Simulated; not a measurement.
InP₃ (R-3m), a vibration from a frozen displacement

Theory: DFT PBEsol, scalar-relativistic, plane waves, PAW. Settings: plane waves to 420 eV, k-mesh 6×6×6 (Γ-centred), Gaussian smearing 0.15 eV. No spin polarisation. Energies are free energies at this smearing, counted from the undisturbed cell; pressure is positive in compression.

The starting cell (relaxed at this level; it needn't be the usual structure):

```yaml
crystal:
  lattice:
    - [3.71499, 2.14485, 3.27938]
    - [-3.71499, 2.14485, 3.27938]
    - [0.00000, -4.28970, 3.27938]
  atoms:
    - { symbol: In, position: [0.27328, 0.27328, 0.27328] }
    - { symbol: In, position: [0.72672, 0.72672, 0.72672] }
    - { symbol: P, position: [0.79471, 0.24119, 0.79471] }
    - { symbol: P, position: [0.79471, 0.79471, 0.24119] }
    - { symbol: P, position: [0.24119, 0.79471, 0.79471] }
    - { symbol: P, position: [0.20529, 0.75881, 0.20529] }
    - { symbol: P, position: [0.75881, 0.20529, 0.20529] }
    - { symbol: P, position: [0.20529, 0.20529, 0.75881] }
```

Atom 1 (In) is moved by x along the Cartesian unit vector (0.577, 0.577, 0.577); the cell and all other atoms stay fixed. The cell's volume is 156.78 Å³; the moved atoms weigh 114.818 u together and the others 300.661 u.

| x (Å) | ΔE (meV/cell) | total force on the moved atoms along the move (eV/Å) | pressure (GPa) |
| --- | --- | --- | --- |
| -0.2000 | 88.39 | 0.8511 | 0.3477 |
| -0.1500 | 50.87 | 0.6508 | 0.2005 |
| -0.1000 | 23.33 | 0.4496 | 0.0940 |
| -0.0500 | 6.10 | 0.2369 | 0.0284 |
| 0.0000 | 0.00 | 0.0025 | 0.0045 |
| 0.0500 | 6.38 | -0.2640 | 0.0243 |
| 0.1000 | 27.11 | -0.5733 | 0.0898 |
| 0.1500 | 64.59 | -0.9357 | 0.2043 |
| 0.1750 | 90.51 | -1.1404 | 0.2812 |
| 0.2000 | 121.76 | -1.3625 | 0.3720 |

What frequency belongs to this motion?

The force constant is k = −dF/dx = 5.010 eV/Å², from the parabola through x = -0.0500, 0 and 0.0500. In every cell the moved atoms swing against the rest, so the mass is μ = m₁m₂/(m₁ + m₂) = 83.088 u, and ν̃ = 521.5 cm⁻¹ × √(|k|/μ) = 128 cm⁻¹. The pattern needn't be a normal mode: ν̃² is then a weighted mean of the squared nonzero frequencies at the zone centre of this cell, so it lies between the lowest and the highest of them.

How far does the harmonic law reach?

At x = -0.200 Å, kx²/2 = 100.19 meV against the computed 88.39 meV (-11.8 %): the well softens in this direction at large amplitude.

In a metal these slopes depend on the k mesh and the smearing.

Cost: 10 runs of about 8 core-minutes in all, on Arm Neoverse V2 (shared hosts).

The well is clearly asymmetric: displacing the In atom by 0.2000 Å costs 121.76 meV in the positive direction but only 88.39 meV in the negative. The geometry suggests why. The move is oblique to the threefold axis and points almost straight at one of the three nearer P neighbours, with one of the more distant P atoms nearly opposite. Positive x therefore compresses a short In–P bond, where overlap repulsion rises steeply, whereas negative x stretches that bond and closes a longer, softer contact. This gives a marked cubic term, so the softening on one side is no sign of a second minimum.

The pressure, by contrast, rises almost equally on both sides. At fixed volume this means that the restoring force would weaken on expansion, the usual behaviour of a bond-stretching coordinate. Because the path mixes axial and in-plane motion, the single force constant can't show how anisotropic the In site is.
